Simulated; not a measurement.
## Understanding EuCd₂Sb₂ from first principles

**What was measured.** From “Magnetic and electronic structure of the layered rare-earth pnictide EuCd2Sb2”, 2018, arxiv:1806.00559, for a bulk crystal of EuCd2Sb2 at 300 K: lattice constant a 4.703 ± 0.0009 Å.

From “Magnetic exchange induced Weyl state in a semimetal EuCd2Sb2”, 2019, arxiv:1903.12532, for a bulk crystal of EuCd2Sb2: lattice constant c 7.7072 ± 0.0008 Å.

Computed with an electronic-structure code (plane waves, PAW, 420 eV cutoff): PBE+U (U_eff = 6 eV on Eu 4f), scalar-relativistic, collinear spin, Γ-centred 6×6×4 mesh, 0.05 eV Gaussian smearing; PAW files: the program's generated set soft_2.

The chain of runs began from a structure of the Materials Project database, expanded in volume; all values here are this work's own. Such entries can be computed or ordered models and not known phases.

The relaxed structure (symmetry read at 0.01 Å). It takes space group P-3m1 (No. 164, trigonal). The conventional cell has a = 4.786 Å, b = 4.786 Å, c = 7.751 Å, α = 90.00°, β = 90.00°, γ = 120.00°. Around Cd (site symmetry 3m) lie 4 Sb at 2.92 to 3.01 Å. Eu (site symmetry -3m) has 6 Sb at 3.36 Å as nearest neighbours. Around Sb (site symmetry 3m) lie 4 Cd at 2.92 to 3.01 Å. (Shells end 15 % past the nearest neighbour.)

Task: Should it be a metal or an insulator?

Result: Formal charges Cd²⁺, Eu²⁺, Sb³⁻ leave Eu²⁺ with an open 4f⁷ shell. The run still finds no gap: within 0.1 eV of the Fermi level the projected states are 79 % Sb 5p.

Task: What moment should the f shell carry?

Result: Hund's first rule gives Eu²⁺ with 7 f electrons 7 unpaired spins, a spin moment of 7 μB; the run has 6.95 μB on Eu (atomic spheres) and 7.00 f electrons on orthogonalised orbitals. The moment is close to the ion's, so in this run the shell is localised and nearly fully polarised.

Task: How ionic is it?

Result: Bader charges against formal ones: Cd +0.27 (+2), Eu +1.26 (+2), Sb −0.90 (−3). The cations give up 30 % of the formal charge; Bader charges stay under formal ones because the anions' density reaches into the cations' basins, the more so the higher the formal charge and the softer the anion.

Task: How stiff is it, in energy terms?

Result: B0·V0 = 37.5 GPa × 30.79 Å³ = 7.21 eV/atom sets the scale: near the minimum ΔE ≈ ½ B0 V0 x², with x = V/V0 − 1, and a pressure of 0.4 GPa squeezes the volume by about 1 %. At the ends of the curve: x = −5.6 % predicts 11.4 meV/atom and the run gives 12.6; x = +9.9 % predicts 35.1 meV/atom and the run gives 29.5. The curve is steeper than the parabola on the compressed side and flatter on the expanded side: the bulk modulus rises with pressure.

All results together:

```
Volume                                       : 30.75 Å³/atom
Band gap                                     : zero (metallic)
Density of states at the Fermi level         : about 0.02 states/(eV·atom) (so small a value isn't resolved on this mesh)
Magnetic state                               : ferromagnetic (the only order tried)
Site spin moments                            : Eu 6.95 μB
Spin moment of the cell                      : 7.00 μB
Bader charges                                : Cd 0.27; Eu 1.26; Sb -0.90 e
f electrons (orthogonalised atomic orbitals) : Eu 7.00
Bulk modulus (Birch–Murnaghan)               : 38 GPa
Pressure derivative B0′                      : 4.5
```

**Against experiment.** A measured lattice constant a of EuCd2Sb2 is 4.703 Å (300 K; “Magnetic and electronic structure of the layered rare-earth pnictide EuCd2Sb2”, 2018, arxiv:1806.00559); the calculated 4.786 Å misses it by +1.8 %. 2 values of this kind are on record (4.6926 to 4.703 Å); this one was drawn at random, those with a stated uncertainty first. A measured lattice constant c of EuCd2Sb2 is 7.7072 Å (“Magnetic exchange induced Weyl state in a semimetal EuCd2Sb2”, 2019, arxiv:1903.12532); the calculated 7.751 Å misses it by +0.6 %. 2 values of this kind are on record (7.7072 to 7.7267 Å); this one was drawn at random, those with a stated uncertainty first. The calculation is for a static lattice, without zero-point motion or thermal expansion.

Scalar-relativistic only: spin–orbit splittings of the heavy atoms' levels are missing. The run wasn't fully tested for a lower electronic state. Site moments are of spin, integrated over atomic spheres. Only parallel moments were tried, so the real magnetic order may be another.

Timing: 8 of the runs behind this (inputs of 5 atoms) took 41 to 62 s of wall time each (median 43 s), on 4 threads of Arm Neoverse V2. Launch command: `dft run input.yaml --threads 4 --pin off --max-ram 7168MiB --backend cpu --events-out ev --progress --plain --runs-dir out`. The hosts were shared, and the program was a development build.
